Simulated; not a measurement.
Li$_{2}$PdO$_{2}$: pressure against volume

Li$_{2}$PdO$_{2}$, Immm, a = 3.026 Å, b = 3.790 Å, c = 9.267 Å. The structure is a COD entry; whether it is the stable form wasn't checked. The program: PBE, PAW, 420 eV, Γ-centred 12×12×12 mesh on 5 atoms, Gaussian smearing 0.02 eV; no spin polarisation. Shape and atoms are relaxed at each volume; pressure is positive in compression.

```
V (Å³/atom) P (GPa)
      9.353    15.12
      9.672    10.36
      9.991        ?
     10.310     2.90
     10.629     0.00
     10.948    -2.47
     11.267    -4.54
     11.692    -6.78
```

Problem. Take V0 = 10.629 Å³/atom, fit the third-order Birch–Murnaghan form to the other rows, and predict the missing pressure.

Solution. With the Eulerian strain f = ½[(V0/V)^(2/3) − 1] and y = P/[3f(1 + 2f)^(5/2)], the form is the line y = B0 + 1.5 B0 (B0′ − 4) f. Rows (f, y): 0.04450, 91.5; 0.03246, 90.9; 0.01026, 89.6; -0.00976, 88.6; -0.01906, 87.5; -0.03078, 86.1. Means f = 0.004603, y = 89.033; Σ(Δf)² = 0.004418, ΣΔfΔy = 0.2999; the slope is their ratio. y = 88.72 + 67.89 f GPa, so B0 = 88.7 GPa and B0′ = 4 + 2 × (67.89)/(3 × 88.72) = 4.51. At V = 9.991, f = 0.02107, y = 90.15 and P = 6.32 GPa. The run gave 6.33 GPa, so the fit is 0.01 GPa too low, within the rms miss on the fitted rows (0.02 GPa).

Wall time of the runs with 5 atoms in the input, where recorded: PBE cell relaxation, 59 s; PBE fixed-volume relaxation (7 runs), 56 to 97 s each. They ran on one thread (processor not recorded). The times give a sense of scale, and aren't a controlled comparison. The program was a development build.
